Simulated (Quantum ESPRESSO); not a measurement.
# MnAu (Pm-3m) in Quantum ESPRESSO: reference runs

How does MnAu come out in PBEsol? The cell is run as given and disturbed.

Program: Quantum ESPRESSO 7.5. These are calculated values, not measurements. Logs are shortened: lines on timing, memory, paths and dates and some standing lists are left out, and cuts for length are marked.

### 1 Starting point

It takes space group Pm-3m (No. 221, cubic). The conventional cell has a = 3.208 Å, b = 3.208 Å, c = 3.208 Å, α = 90.00°, β = 90.00°, γ = 90.00°. Around Au (site symmetry m-3m) lie 8 Mn at 2.78 Å. Around Mn (site symmetry m-3m) lie 8 Au at 2.78 Å.

The cell comes from a database or a generator and needn't be the stable form of this composition.

### 2 Single point, PBEsol, collinear spin, ferromagnetic start

The input, pw.in:

```
&CONTROL
  calculation = 'scf'
  prefix = 'pwscf'
  outdir = './tmp'
  pseudo_dir = './pseudo'
  tprnfor = .true.
  tstress = .true.
  disk_io = 'low'
/
&SYSTEM
  ibrav = 0
  nat = 2
  ntyp = 2
  ecutwfc = 45
  ecutrho = 360
  nbnd = 23
  occupations = 'smearing'
  smearing = 'fd'
  degauss = 0.00367493
  nspin = 2
  starting_magnetization(1) = 0
  starting_magnetization(2) = 0.2667
/
&ELECTRONS
  conv_thr = 4d-10
  electron_maxstep = 120
  mixing_beta = 0.3
/
ATOMIC_SPECIES
Au   196.9666 au_pbesol_v1.uspp.F.UPF
Mn    54.9380 mn_pbesol_v1.5.uspp.F.UPF
CELL_PARAMETERS angstrom
   3.2077580700    0.0000000000    0.0000000000
   0.0000000000    3.2077580700    0.0000000000
   0.0000000000    0.0000000000    3.2077580700
ATOMIC_POSITIONS crystal
Au     0.0000000000    0.0000000000    0.0000000000
Mn     0.5000000000    0.5000000000    0.5000000000
K_POINTS automatic
8 8 8 0 0 0
```

The input, pp_density.in:

```
&INPUTPP
  prefix = 'pwscf'
  outdir = './tmp'
  filplot = 'density.dat'
  plot_num = 0
/
&PLOT
  nfile = 1
  filepp(1) = 'density.dat'
  iflag = 3
  output_format = 6
  fileout = 'density.cube'
/
```

The input, pp_potential.in:

```
&INPUTPP
  prefix = 'pwscf'
  outdir = './tmp'
  filplot = 'potential.dat'
  plot_num = 11
/
&PLOT
  nfile = 1
  filepp(1) = 'potential.dat'
  iflag = 3
  output_format = 6
  fileout = 'potential.cube'
/
```

The input, pp_spin.in:

```
&INPUTPP
  prefix = 'pwscf'
  outdir = './tmp'
  filplot = 'spin.dat'
  plot_num = 6
/
&PLOT
  nfile = 1
  filepp(1) = 'spin.dat'
  iflag = 3
  output_format = 6
  fileout = 'spin.cube'
/
```

Potentials or basis: GBRV 1.5 PBEsol.

Run with:

```console
$ OMP_NUM_THREADS=1 mpirun -n 2 pw.x -nk 2 -in pw.in > pw.out
$ OMP_NUM_THREADS=1 mpirun -n 1 pp.x -in pp_density.in > pp_density.out
$ OMP_NUM_THREADS=1 mpirun -n 1 pp.x -in pp_potential.in > pp_potential.out
$ OMP_NUM_THREADS=1 mpirun -n 1 pp.x -in pp_spin.in > pp_spin.out
```

pw.out:

```text
This program is part of the open-source Quantum ESPRESSO suite
     for quantum simulation of materials; please cite
         "P. Giannozzi et al., J. Phys.:Condens. Matter 21 395502 (2009);
         "P. Giannozzi et al., J. Phys.:Condens. Matter 29 465901 (2017);
         "P. Giannozzi et al., J. Chem. Phys. 152 154105 (2020);
     in publications or presentations arising from this work. More details at

     Message from routine setup:
     using ibrav=0 with symmetry is DISCOURAGED, use correct ibrav instead

     K-points division:     npool     =       2
     Subspace diagonalization in iterative solution of the eigenvalue problem:
     a serial algorithm will be used

     G-vector sticks info
     --------------------
     sticks:   dense  smooth     PW     G-vecs:    dense   smooth      PW
     Sum        1049     517    177                25677     9045    1647

     Using Slab Decomposition

     bravais-lattice index     =            0
     lattice parameter (alat)  =       6.0618  a.u.
     unit-cell volume          =     222.7416 (a.u.)^3
     number of atoms/cell      =            2
     number of atomic types    =            2
     number of electrons       =        26.00
     number of Kohn-Sham states=           23
     kinetic-energy cutoff     =      45.0000  Ry
     charge density cutoff     =     360.0000  Ry
     scf convergence threshold =      4.0E-10
     mixing beta               =       0.3000
     number of iterations used =            8  plain     mixing
     Exchange-correlation= SLA  PW   PSX  PSC
                           (   1   4  10   8   0   0   0)

     celldm(1)=   6.061784  celldm(2)=   0.000000  celldm(3)=   0.000000
     celldm(4)=   0.000000  celldm(5)=   0.000000  celldm(6)=   0.000000

     crystal axes: (cart. coord. in units of alat)
               a(1) = (   1.000000   0.000000   0.000000 )
               a(2) = (   0.000000   1.000000   0.000000 )
               a(3) = (   0.000000   0.000000   1.000000 )

     reciprocal axes: (cart. coord. in units 2 pi/alat)
               b(1) = (  1.000000  0.000000  0.000000 )
               b(2) = (  0.000000  1.000000  0.000000 )
               b(3) = (  0.000000  0.000000  1.000000 )

     PseudoPot. # 1 for Au read from file:
     au_pbesol_v1.uspp.F.UPF
     Pseudo is Ultrasoft + core correction, Zval = 11.0
     Generated by new atomic code, or converted to UPF format
     Using radial grid of  985 points,  7 beta functions with:
                l(1) =   0
                l(2) =   0
                l(3) =   1
                l(4) =   1
                l(5) =   2
                l(6) =   2
                l(7) =   3
     Q(r) pseudized with  6 coefficients,  rinner =    1.900   1.900   1.900
                                                       1.900   1.900   1.900
                                                       1.900

     PseudoPot. # 2 for Mn read from file:
     mn_pbesol_v1.5.uspp.F.UPF
     Pseudo is Ultrasoft + core correction, Zval = 15.0
     Generated by new atomic code, or converted to UPF format
     Using radial grid of  859 points,  6 beta functions with:
                l(1) =   0
                l(2) =   0
                l(3) =   1
                l(4) =   1
                l(5) =   2
                l(6) =   2
     Q(r) pseudized with  8 coefficients,  rinner =    0.950   0.950   0.950
                                                       0.950   0.950

     atomic species   valence    mass     pseudopotential
     Au               11.00   196.96660     Au( 1.00)
     Mn               15.00    54.93800     Mn( 1.00)

     Starting magnetic structure
     atomic species   magnetization
     Au              0.000
     Mn              0.267

     48 Sym. Ops., with inversion, found

   Cartesian axes

     site n.     atom                  positions (alat units)
         1        Au     tau(   1) = (   0.0000000   0.0000000   0.0000000  )
         2        Mn     tau(   2) = (   0.5000000   0.5000000   0.5000000  )

     number of k points=    35  Fermi-Dirac smearing, width (Ry)=  0.0037
                       cart. coord. in units 2pi/alat
        k(    1) = (   0.0000000   0.0000000   0.0000000), wk =   0.0019531
        k(    2) = (   0.0000000   0.0000000   0.1250000), wk =   0.0117188
        k(    3) = (   0.0000000   0.0000000   0.2500000), wk =   0.0117188
        k(    4) = (   0.0000000   0.0000000   0.3750000), wk =   0.0117188
        k(    5) = (   0.0000000   0.0000000  -0.5000000), wk =   0.0058594
        k(    6) = (   0.0000000   0.1250000   0.1250000), wk =   0.0234375
[... 27 lines left out ...]
        k(   34) = (   0.3750000  -0.5000000  -0.5000000), wk =   0.0117188
        k(   35) = (  -0.5000000  -0.5000000  -0.5000000), wk =   0.0019531

     Dense  grid:    25677 G-vectors     FFT dimensions: (  40,  40,  40)

     Smooth grid:     9045 G-vectors     FFT dimensions: (  25,  25,  25)

     Check: negative core charge=   -0.000009
     Generating pointlists ...
     new r_m :   0.3572 (alat units)  2.1655 (a.u.) for type    1
     new r_m :   0.3572 (alat units)  2.1655 (a.u.) for type    2

     Initial potential from superposition of free atoms

     starting charge      25.4998, renormalised to      26.0000
     Starting wfcs are   22 randomized atomic wfcs +    1 random wfcs

     Self-consistent Calculation

     iteration #  1     ecut=    45.00 Ry     beta= 0.30
     Davidson diagonalization with overlap
     ethr =  1.00E-02,  avg # of iterations =  4.6

     total energy              =    -325.72143103 Ry
     estimated scf accuracy    <       0.61685276 Ry

     total magnetization       =     3.90 Bohr mag/cell
     absolute magnetization    =     3.95 Bohr mag/cell

     iteration #  2     ecut=    45.00 Ry     beta= 0.30
     Davidson diagonalization with overlap
     ethr =  2.37E-03,  avg # of iterations =  1.8

     total energy              =    -325.80809182 Ry
     estimated scf accuracy    <       0.02354341 Ry

     total magnetization       =     4.00 Bohr mag/cell
     absolute magnetization    =     4.09 Bohr mag/cell
[... 103 lines left out ...]
     total energy              =    -325.81660738 Ry
     estimated scf accuracy    <          1.2E-09 Ry

     total magnetization       =     4.09 Bohr mag/cell
     absolute magnetization    =     4.23 Bohr mag/cell

     iteration # 12     ecut=    45.00 Ry     beta= 0.30
     Davidson diagonalization with overlap
     ethr =  4.66E-12,  avg # of iterations =  2.1

     negative rho (up, down):  0.000E+00 1.764E-04

     Magnetic moment per site  (integrated on atomic sphere of radius R)
     atom   1 (R=0.357)  charge=  9.1109  magn=  0.0808
     atom   2 (R=0.357)  charge= 13.5889  magn=  3.9084

     End of self-consistent calculation

 ------ SPIN UP ------------

          k = 0.0000 0.0000 0.0000 (  1141 PWs)   bands (ev):

   -66.5898 -35.4331 -35.4331 -35.4331   5.3227   8.3511   8.3511  10.2920
    10.2920  10.2920  12.2577  12.2577  13.1313  13.1313  13.1313  20.7383
    20.7383  20.7383  26.0883  27.8437  27.8437  32.2286  32.2287

          k = 0.0000 0.0000 0.1250 (  1145 PWs)   bands (ev):

   -66.5896 -35.4367 -35.4329 -35.4329   5.5921   8.4461   8.4958  10.2550
    10.2550  10.3584  12.1413  12.3025  12.9129  12.9129  13.0492  19.1664
    21.3045  21.3045  26.6698  27.6773  29.1305  31.8995  32.3604

          k = 0.0000 0.0000 0.2500 (  1141 PWs)   bands (ev):

   -66.5890 -35.4455 -35.4324 -35.4324   6.3450   8.7051   8.8746  10.1660
    10.1660  10.5380  11.8292  12.4063  12.4593  12.4593  12.8320  16.5681
    22.7845  22.7845  26.7715  27.2805  31.3943  31.8475  31.8476
[... 175 lines left out ...]
          k = 0.3750 0.3750-0.5000 (  1118 PWs)   bands (ev):

   -66.5856 -35.4540 -35.4503 -35.4502   8.6557   8.9052   8.9868  10.4172
    10.4395  11.1884  11.7656  11.9477  12.6391  12.7211  16.5446  17.5765
    19.7315  20.6307  20.7897  21.8443  24.4612  24.5470  34.8964

          k = 0.3750-0.5000-0.5000 (  1104 PWs)   bands (ev):

   -66.5854 -35.4537 -35.4537 -35.4501   8.6701   8.8980   8.8980  10.3423
    11.1279  11.1279  11.6282  11.8314  12.6855  12.7453  17.3942  18.5830
    18.5830  19.7847  21.4746  22.3699  23.0403  23.0403  34.8982

          k =-0.5000-0.5000-0.5000 (  1088 PWs)   bands (ev):

   -66.5852 -35.4535 -35.4535 -35.4535   8.8142   8.8142   8.8142  10.9878
    10.9878  10.9878  11.6349  11.6349  12.7489  12.7489  17.7926  20.0317
    20.0727  20.0727  20.0727  21.4902  21.4902  21.4902  34.9016

 ------ SPIN DOWN ----------

          k = 0.0000 0.0000 0.0000 (  1141 PWs)   bands (ev):

   -62.2192 -31.1592 -31.1592 -31.1592   5.7024   8.6814   8.6814  10.6636
    10.6636  10.6636  15.4902  15.4902  16.5333  16.5333  16.5333  21.2683
    21.2683  21.2683  27.2692  28.9991  28.9991  32.3896  32.3896

          k = 0.0000 0.0000 0.1250 (  1145 PWs)   bands (ev):

   -62.2189 -31.1638 -31.1590 -31.1590   5.9701   8.7499   8.8277  10.5805
    10.5805  10.6999  15.3746  15.4894  16.2602  16.2602  16.4736  19.8918
    21.9305  21.9305  27.8251  28.8803  30.1370  32.0352  32.5866

          k = 0.0000 0.0000 0.2500 (  1141 PWs)   bands (ev):

   -62.2183 -31.1749 -31.1583 -31.1583   6.7029   8.9253   9.2457  10.3856
    10.3856  10.7903  15.0845  15.1761  15.7619  15.7619  16.3268  17.8527
    23.5509  23.5509  27.8159  28.5824  31.4891  32.4556  32.4870
[... 175 lines left out ...]
          k = 0.3750 0.3750-0.5000 (  1118 PWs)   bands (ev):

   -62.2142 -31.1851 -31.1805 -31.1804   8.8943   9.0900   9.1931  10.9404
    11.1797  12.7885  13.4826  14.1353  16.5586  16.7450  18.2975  19.1387
    20.1376  22.0297  22.1223  22.7980  25.2590  25.4545  35.0003

          k = 0.3750-0.5000-0.5000 (  1104 PWs)   bands (ev):

   -62.2139 -31.1847 -31.1847 -31.1802   8.8669   9.0803   9.0803  11.0342
    11.6715  13.3813  13.4828  13.4828  16.6664  16.8489  18.1973  19.9909
    19.9909  21.2004  22.3509  23.5227  23.9368  23.9368  35.0014

          k =-0.5000-0.5000-0.5000 (  1088 PWs)   bands (ev):

   -62.2136 -31.1845 -31.1845 -31.1845   8.9671   8.9671   8.9671  11.6783
    11.6783  13.4144  13.4144  13.4144  16.8546  16.8546  17.7726  21.5381
    21.5381  21.5381  21.7024  22.3122  22.3122  22.3122  35.0059

     the Fermi energy is    14.6318 ev

!    total energy              =    -325.81660739 Ry
     estimated scf accuracy    <          9.9E-11 Ry
     smearing contrib. (-TS)   =      -0.00080783 Ry
     internal energy E=F+TS    =    -325.81579956 Ry

     The total energy is F=E-TS. E is the sum of the following terms:
     one-electron contribution =    -102.97528192 Ry
     hartree contribution      =      71.08891078 Ry
     xc contribution           =     -88.32267115 Ry
     ewald contribution        =    -205.60675726 Ry

     total magnetization       =     4.09 Bohr mag/cell
     absolute magnetization    =     4.23 Bohr mag/cell

     convergence has been achieved in  12 iterations

     negative rho (up, down):  0.000E+00 1.764E-04

     Forces acting on atoms (cartesian axes, Ry/au):

     atom    1 type  1   force =     0.00000000    0.00000000    0.00000000
     atom    2 type  2   force =     0.00000000    0.00000000    0.00000000

     Total force =     0.000000     Total SCF correction =     0.000000

     Computing stress (Cartesian axis) and pressure

     negative rho (up, down):  0.000E+00 1.764E-04
          total   stress  (Ry/bohr**3)                   (kbar)     P=      -61.20
  -0.00041603   0.00000000   0.00000000          -61.20        0.00        0.00
   0.00000000  -0.00041603   0.00000000            0.00      -61.20        0.00
   0.00000000   0.00000000  -0.00041603            0.00        0.00      -61.20

=------------------------------------------------------------------------------=
   JOB DONE.
=------------------------------------------------------------------------------=
```

Run time: 25 s. Hardware: 2 MPI ranks of Arm Neoverse V1, shared host; peak memory 0.3 GiB.

Results:

```
Free energy                                           : -4432.9608 eV
Pressure                                              : -6.1 GPa
Band gap on the k mesh                                : none (metal or under the smearing width)
Net moment                                            : 4.09 μB per cell
Absolute moment                                       : 4.23 μB per cell
Site moments                                          : Au +0.08; Mn +3.91 μB
Valence electrons inside the program's atomic spheres : Au 9.11; Mn 13.59
```

Levels at points of the mesh, in eV from the Fermi level:
Spin up:
```
              k point  band 12  band 13  band 14  band 15  band 16  band 17  band 18  band 19
   (0.00, 0.00, 0.00)    -2.37    -1.50    -1.50    -1.50     6.11     6.11     6.11    11.46
  (0.00, 0.00, -0.50)    -2.70    -2.70    -2.20    -2.19    -1.28    11.99    11.99    12.12
 (0.00, -0.50, -0.50)    -1.91    -1.27    -1.27    -0.98    -0.98     2.44     5.00    12.75
(-0.50, -0.50, -0.50)    -3.00    -1.88    -1.88     3.16     5.40     5.44     5.44     5.44
```
Spin down:
```
              k point  band 9  band 10  band 11  band 12  band 13  band 14
   (0.00, 0.00, 0.00)   -3.97    -3.97     0.86     0.86     1.90     1.90
  (0.00, 0.00, -0.50)   -3.99    -3.71    -2.11     0.01     0.62     0.62
 (0.00, -0.50, -0.50)   -3.00    -1.48    -0.57    -0.57     1.18     1.93
(-0.50, -0.50, -0.50)   -2.95    -1.22    -1.22    -1.22     2.22     2.22
```

[end of part 1 of 2]
